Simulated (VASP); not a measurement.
# MgS (F-43m) in VASP: settings compared

The runs below take MgS through single point, relaxation of cell and atoms, with LDA, HSE06.

Everything below comes from runs of VASP 6.6.1. Logs are shortened: lines on timing, memory, paths and dates and some standing lists are left out, and cuts for length are marked.

### 1 Starting point

It takes space group F-43m (No. 216, cubic). Conventional cell: a = 5.666 Å, b = 5.666 Å, c = 5.666 Å, α = 90.00°, β = 90.00°, γ = 90.00°. S (site symmetry -43m) has 4 Mg at 2.45 Å as nearest neighbours. Mg (site symmetry -43m) has 4 S at 2.45 Å as nearest neighbours.

The cell comes from a database or a generator and needn't be the stable form of this composition.

### 2 Single point, LDA

The input, INCAR:

```
  ADDGRID = False
  ALGO = Normal
  EDIFF = 1E-6
  ENCUT = 700
  GGA = CA
  ISIF = 2
  ISMEAR = 0
  LASPH = True
  LCHARG = False
  LREAL = False
  LWAVE = False
  NELM = 100
  PREC = Accurate
  SIGMA = 0.05
```

The input, KPOINTS:

```
k-points
0
Gamma
  10 10 10
```

The input, POSCAR:

```
MgS
1.0
    0.0000000000      2.8331200468      2.8331200468
    2.8331200468      0.0000000000      2.8331200468
    2.8331200468      2.8331200468      0.0000000000
S Mg
1 1
Direct
    0.2346630000      0.2748010000      0.2357280000
   -0.0216520000      0.0237760000     -0.0317750000
```

Potentials or basis: VASP PAW LDA potentials, release 64 (S, Mg).

Command:

```
cat potpaw_LDA.64/S/POTCAR potpaw_LDA.64/Mg/POTCAR > POTCAR
mpirun -np 1 vasp_std > vasp.out
```

OUTCAR:

```text
EDIFF = 1E-6
   ENCUT = 700
   GGA = CA
   ISIF = 2
   ISMEAR = 0
   LASPH = True
   LREAL = False
   NELM = 100
   PREC = Accurate

 Found    504 irreducible k-points:

 Following reciprocal coordinates:
            Coordinates               Weight
  0.000000  0.000000  0.000000      1.000000
  0.100000  0.000000  0.000000      2.000000
  0.000000  0.100000  0.000000      2.000000
  0.000000  0.000000  0.100000      2.000000
  0.100000  0.100000  0.100000      2.000000
  0.200000  0.000000  0.000000      2.000000
   k-points           NKPTS =    504   k-points in BZ     NKDIM =    504   number of bands    NBANDS=      8
   number of dos      NEDOS =    301   number of ions     NIONS =      2
   total plane-waves  NPLWV =  46656
   dimension x,y,z NGX =    36 NGY =   36 NGZ =   36
   dimension x,y,z NGXF=    72 NGYF=   72 NGZF=   72
   ions per type =               1   1
   NGX,Y,Z   is equivalent  to a cutoff of  14.94, 14.94, 14.94 a.u.
   NGXF,Y,Z  is equivalent  to a cutoff of  29.87, 29.87, 29.87 a.u.
 SYSTEM =  unknown system
   PREC   = accura    normal or accurate (medium, high low for compatibility)
   ISTART =      0    job   : 0-new  1-cont  2-samecut
   ICHARG =      2    charge: 1-file 2-atom 10-const
   ISPIN  =      1    spin polarized calculation?
   LNONCOLLINEAR =      F non collinear calculations
   LSORBIT =      F    spin-orbit coupling
   LASPH  =      T    aspherical Exc in radial PAW
   ENCUT  =  700.0 eV  51.45 Ry    7.17 a.u.   8.64  8.64  8.64*2*pi/ulx,y,z
   NELM   =    100;   NELMIN=  2; NELMDL= -5     # of ELM steps
   EDIFF  = 0.1E-05   stopping-criterion for ELM
   LREAL  =      F    real-space projection
   EDIFFG = 0.1E-04   stopping-criterion for IOM
   NSW    =      0    number of steps for IOM
   IBRION =     -1    ionic relax: 0-MD 1-quasi-New 2-CG
   NFREE  =      0    steps in history (QN), initial steepest desc. (CG)
   ISIF   =      2    stress and relaxation
   ISYM   =      2    0-nonsym 1-usesym 2-fastsym
   POTIM  = 0.5000    time-step for ionic-motion
   TEBEG  =    0.0;   TEEND  =   0.0 temperature during run
   PSTRESS=    0.0 pullay stress
   NELECT =       8.0000    total number of electrons
   NUPDOWN=      -1.0000    fix difference up-down
   EMIN   =  10.00;   EMAX   =-10.00  energy-range for DOS
   EFERMI =   0.00;   METHOD = LEGACY
   ISMEAR =     0;   SIGMA  =   0.05  broadening in eV -4-tet -1-fermi 0-gaus
   EFERMI_NEDOS =   21; number of points for ismear=-14 and -15
   IALGO  =     38    algorithm
   IMIX   =      4    mixing-type and parameters
     AMIX     =   0.40;   BMIX     =  1.00
     AMIX_MAG =   1.60;   BMIX_MAG =  1.00
  volume/ion in A,a.u.               =      22.74       153.46
  Fermi-wavevector in a.u.,A,eV,Ry     =   0.917269  1.733386 11.447692  0.841382
  Thomas-Fermi vector in A             =   2.042218
   LORBIT       =      0    0 simple, 1 ext, 2 COOP (PROOUT), +10 PAW based schemes
   GGA     = CA    functional components
   LHFCALC =     F    Hartree Fock is set to
   AEXX    =    0.0000 exact exchange contribution
   IVDW    =     0    specifies the selected vdW correction
   LEPSILON=     F    determine dielectric tensor
   LRPA    =     F    only Hartree local field effects (RPA)
 non-spin polarized calculation
 Gauss-broadening in eV      SIGMA  =   0.05
  energy-cutoff  :      700.00
  volume of cell :       45.48
 maximum number of plane-waves:      1932
   NGX = 17   NGY = 17   NGZ = 17

 number of electron       8.0000000 magnetization

 Free energy of the ion-electron system (eV)
  ---------------------------------------------------
  ext. energy  EPLUGINS =         0.00000000
  ---------------------------------------------------
  free energy    TOTEN  =        -9.35922338 eV

  energy without entropy =       -9.35922338  energy(sigma->0) =       -9.35922338

 E-fermi :   1.2642     XC(G=0):  -8.7521

 val. band max:        0.9984561198   @ k =   0.0000   0.0000   0.0000
 cond. band min:       4.0585185070   @ k =   0.0000   0.0000   0.0000
 fundamental gap:      3.0600623872
 Fermi energy:         1.2642175605

 k-point     1 :       0.0000    0.0000    0.0000
  band No.  band energies     occupation
      1     -10.3529      2.00000
      2       0.7804      2.00000
      3       0.8541      2.00000
      4       0.9985      2.00000
      5       4.0585      0.00000
      6       8.6336      0.00000
      7       8.6390      0.00000
      8       8.6599      0.00000

 k-point     2 :       0.1000    0.0000    0.0000
  band No.  band energies     occupation
      1     -10.2950      2.00000
      2       0.3530      2.00000
      3       0.7726      2.00000
      4       0.9482      2.00000
      5       4.5324      0.00000
      6       8.4843      0.00000
      7       8.7545      0.00000
      8       8.8010      0.00000

 k-point     3 :       0.0000    0.1000    0.0000
  band No.  band energies     occupation
      1     -10.2952      2.00000
      2       0.3756      2.00000
      3       0.7549      2.00000
      4       0.9410      2.00000
      5       4.5347      0.00000
      6       8.4797      0.00000
      7       8.7561      0.00000
      8       8.7978      0.00000

 k-point     4 :       0.0000    0.0000    0.1000
  band No.  band energies     occupation
      1     -10.2947      2.00000
      2       0.3090      2.00000
      3       0.8164      2.00000
      4       0.9536      2.00000
      5       4.5275      0.00000
      6       8.5023      0.00000
      7       8.7659      0.00000
      8       8.7846      0.00000

 k-point     5 :       0.1000    0.1000    0.1000
  band No.  band energies     occupation
      1     -10.2960      2.00000
      2       0.4902      2.00000
      3       0.7493      2.00000
      4       0.8201      2.00000
      5       4.5458      0.00000
      6       8.4889      0.00000
      7       8.7401      0.00000
      8       8.7725      0.00000

 k-point     6 :       0.2000    0.0000    0.0000
  band No.  band energies     occupation
      1     -10.1360      2.00000
      2      -0.5835      2.00000
      3       0.6821      2.00000
      4       0.8549      2.00000
      5       5.3262      0.00000
      6       8.3504      0.00000
      7       8.8732      0.00000
      8       9.0032      0.00000

 [... further k-points ...]

------------------------ aborting loop because EDIFF is reached ----------------------------------------

  FORCE on cell =-STRESS in cart. coord.  units (eV):
  Direction    XX          YY          ZZ          XY          YZ          ZX
  --------------------------------------------------------------------------------------
  -------------------------------------------------------------------------------------
  Total       -0.6612752     -0.6778993     -0.6394381     -0.0618428     -0.2712621     -0.3585501
  in kB      -23.2952771    -23.8809091    -22.5260061     -2.1785870     -9.5559689    -12.6309342
  external PRESSURE =     -23.2340641 kB  Pullay stress =       0.0000000 kB

 VOLUME and BASIS-vectors are now :
 -----------------------------------------------------------------------------
  energy-cutoff  :      700.00
  volume of cell :       45.48
      direct lattice vectors                 reciprocal lattice vectors
     0.000000000  2.833120047  2.833120047    -0.176483874  0.176483874  0.176483874
     2.833120047  0.000000000  2.833120047     0.176483874 -0.176483874  0.176483874
     2.833120047  2.833120047  0.000000000     0.176483874  0.176483874 -0.176483874

 POSITION                                       TOTAL-FORCE (eV/Angst)
 -----------------------------------------------------------------------------------
      1.44639      1.33267      1.44337        -0.256745     -0.341101     -0.046561
      2.81046      5.51487      2.83914         0.256745      0.341101      0.046561
 -----------------------------------------------------------------------------------
    total drift:                                0.000034      0.000041     -0.000010

  FREE ENERGIE OF THE ION-ELECTRON SYSTEM (eV)
  ---------------------------------------------------
  free  energy   TOTEN  =        -9.3592233821 eV

  energy  without entropy=       -9.3592233821  energy(sigma->0) =       -9.35922338
```

OSZICAR:

```text
N       E                     dE             d eps       ncg     rms          rms(c)
DAV:   1     0.296962644730E+02    0.29696E+02   -0.40833E+03  8096   0.101E+03
DAV:   2    -0.820663078800E+01   -0.37903E+02   -0.36669E+02 10784   0.114E+02
DAV:   3    -0.991466235345E+01   -0.17080E+01   -0.17080E+01  9424   0.334E+01
DAV:   4    -0.992485239080E+01   -0.10190E-01   -0.10190E-01 13472   0.302E+00
DAV:   5    -0.992486364405E+01   -0.11253E-04   -0.11253E-04  9928   0.847E-02    0.402E+00
DAV:   6    -0.941633829102E+01    0.50853E+00   -0.15015E+00  8144   0.566E+00    0.308E+00
DAV:   7    -0.936419607420E+01    0.52142E-01   -0.23476E-01  9992   0.234E+00    0.220E+00
DAV:   8    -0.935966684988E+01    0.45292E-02   -0.11045E-02  9640   0.878E-01    0.951E-01
DAV:   9    -0.935918763462E+01    0.47922E-03   -0.11700E-03 10072   0.226E-01    0.340E-01
DAV:  10    -0.935922099052E+01   -0.33356E-04   -0.51772E-05 10856   0.464E-02    0.853E-02
DAV:  11    -0.935922339419E+01   -0.24037E-05   -0.16057E-05  9472   0.230E-02    0.342E-02
DAV:  12    -0.935922338206E+01    0.12130E-07   -0.64777E-07  5464   0.504E-03
   1 F= -.93592234E+01 E0= -.93592234E+01  d E =-.151669E-16
```

stdout:

```text
POSCAR found type information on POSCAR S Mg
 POSCAR found :  2 types and       2 ions
 scaLAPACK will be used
 LDA part: xc-table for (Slater(with rela. corr.)+CA(PZ))
 , standard interpolation
 POSCAR, INCAR and KPOINTS ok, starting setup
 FFT: planning ... GRIDC
 FFT: planning ... GRID_SOFT
 FFT: planning ... GRID
 WAVECAR not read
 entering main loop
```

Wall time 2.9 min (1 thread of Intel Xeon Platinum 8559C (Emerald Rapids), shared host); peak memory 0.45 GiB.

These settings aren't checked as converged: the numbers below hold their error.

Results:

```
Free energy            : -9.3592 eV
Pressure               : -2.3 GPa
Largest force          : 0.429 eV/Å
Band gap on the k mesh : 3.06 eV, direct
```

[end of part 1 of 2]
